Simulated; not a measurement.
Si:

```
CELL_PARAMETERS angstrom
2.43270 0.00000 0.00000
-1.21635 2.10678 0.00000
0.00000 0.00000 2.28956
ATOMIC_POSITIONS crystal
Si 0.00000 0.00000 0.00000
```

This isn't the form of Si at room conditions, which is diamond.

The cell isn't the ideal one: volume scaled by 0.8.

| Quantity | Value |
| --- | --- |
| Program | unnamed code |
| Task | relaxation of cell and atoms |
| Functional | LDA |
| Potentials or basis | built-in PAW |
| Cutoff | 420 eV (not typed: the program's choice for these potentials) |
| k mesh | 12 × 12 × 11 |
| Occupations | gaussian, width 0.05 eV |
| Spin | collinear spin, ferromagnetic start |
| Starting moments | [0.5] μB |

At the start: volume 11.73 Å³/atom.

Task: Where does the relaxation end?

Result: It ends after 9 steps and the volume is 14.52 Å³/atom (+23.7 %); space group P6/mmm (No. 191, to 0.05 Å); moment 0.00 μB per cell.

Step by step:
| step | energy change (eV) | largest force (eV/Å) | volume (Å³) |
| --- | --- | --- | --- |
| 1 | 0.0000 | 0.0000 | 11.73 |
| 2 | -0.2378 | 0.0000 | 13.16 |
| 3 | -0.2886 | 0.0000 | 14.10 |
| 4 | -0.2927 | 0.0000 | 14.52 |
| 5 | -0.2927 | 0.0000 | 14.51 |
| 6 | -0.2927 | 0.0000 | 14.50 |
| 7 | -0.2954 | 0.0000 | 14.50 |
| 8 | -0.2954 | 0.0000 | 14.52 |
| 9 | -0.2955 | 0.0000 | 14.52 |

Final structure:
```xyz
1
Lattice="2.6015 0.0000 0.0000 -1.3008 2.2530 0.0000 0.0000 0.0000 2.4772" Properties=species:S:1:pos:R:3 pbc="T T T"
Si    0.0000    0.0000    0.0000
```

Caveat: the volume moved by over 15 %; the plane-wave basis is chosen anew once the cell has moved, so the energies of steps on either side of that aren't comparable; the PAW data sets come from PBE, with cores solved anew for the run's functional, which leaves a small shift of forces and pressure; the starting moments weren't kept.

Cost: the LDA cell relaxation behind this needed 8 s on 2 threads of Arm Neoverse V2, with a peak memory of 0.26 GiB. Launch command: `dft run input.yaml --threads 2 --pin off --max-ram 5632MiB --backend cpu --events-out ev --progress --plain --runs-dir out`. The host was shared, and the program was a development build.
